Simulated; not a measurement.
## Calculated 139La NMR of the central transition for NaLaMgWO₆

Cell: a Materials Project structure (computed, not necessarily an observed phase), atoms as given.

Space group C2/m (No. 12); a = 7.8840, b = 7.9691, c = 7.9584 Å, β = 90.07°.

| site | Wyckoff | site symmetry | x | y | z |
| --- | --- | --- | --- | --- | --- |
| Na | 4h | 2 | 0.5000 | 0.7469 | 0.5000 |
| La | 4g | 2 | 0.5000 | 0.2538 | 0.0000 |
| Mg | 4i | m | 0.2519 | 0.0000 | 0.2562 |
| W | 4i | m | 0.7516 | 0.0000 | 0.2619 |
| O9 | 4i | m | 0.6977 | 0.0000 | 0.4897 |
| O10 | 4i | m | 0.4907 | 0.0000 | 0.8120 |
| O11 | 8j | 1 | 0.7486 | 0.2422 | 0.2289 |
| O12 | 4i | m | 0.9912 | 0.0000 | 0.2935 |
| O13 | 4i | m | 0.1932 | 0.0000 | 0.9942 |

One atom of each set is listed; the run and its k-mesh use a cell of 20 atoms with edges of 5.60, 5.60, 7.96 Å.

Method: Kohn–Sham DFT, PBE, plane waves and PAW, scalar-relativistic, 420 eV cutoff, Γ-centred 4×4×3 k-points, Fermi–Dirac smearing 0.02 eV.

139La has I = 7/2 and Q = 206.0 mb (Pyykkö 2018); at 9.4 T its Larmor frequency is ν₀ = 57.0 MHz (from the bare nuclear moment; shielding lowers the observed one by a per cent or two). Only the quadrupole interaction is simulated: positions count from each site's isotropic chemical shift, and shift anisotropy, dipolar and J coupling are left out.

Simulated pattern of one La site (static powder, Gaussian broadening 50 kHz):

(offset (kHz), height): (-1023.7, 0), (-972.3, 3), (-921.0, 29), (-869.6, 42), (-818.3, 44), (-766.9, 46), (-715.6, 48), (-664.2, 50), (-612.9, 54), (-561.5, 57), (-510.2, 62), (-458.8, 69), (-407.5, 84), (-356.1, 100), (-304.8, 83), (-253.4, 72), (-202.1, 68), (-150.7, 65), (-99.4, 64), (-48.0, 64), (3.3, 62), (54.7, 54), (106.0, 56), (157.4, 63), (208.7, 82), (260.1, 100), (311.4, 59), (362.8, 46), (414.1, 40), (465.5, 27), (516.8, 3), (568.2, 0)

(1) Which |C_Q| and η does the pattern imply?

Answers

(1) The pattern spans 1417 kHz before broadening and its centre of gravity is at -207 kHz, which fixes P_Q; the places of the horns and steps fix η. That gives P_Q = 68.0 MHz, |C_Q| = 65.9 MHz and η = 0.44. The sign of C_Q can't be read from the pattern.

The largest force is 0.9 eV/Å, so the atoms aren't at the calculated equilibrium and relaxing them would move these values. Without spin–orbit coupling (the program notes it for La) the gradients can shift by some per cent, and by up to a factor of two, as the program warns.

Hardware: 1 thread of Arm Neoverse V1 (aarch64; 8 cores open to the job, memory cap 2.5 GiB, no GPU), a shared host with a load of 0.4 a core. Wall time 56 s, CPU time 56 s, peak memory 0.79 GiB.
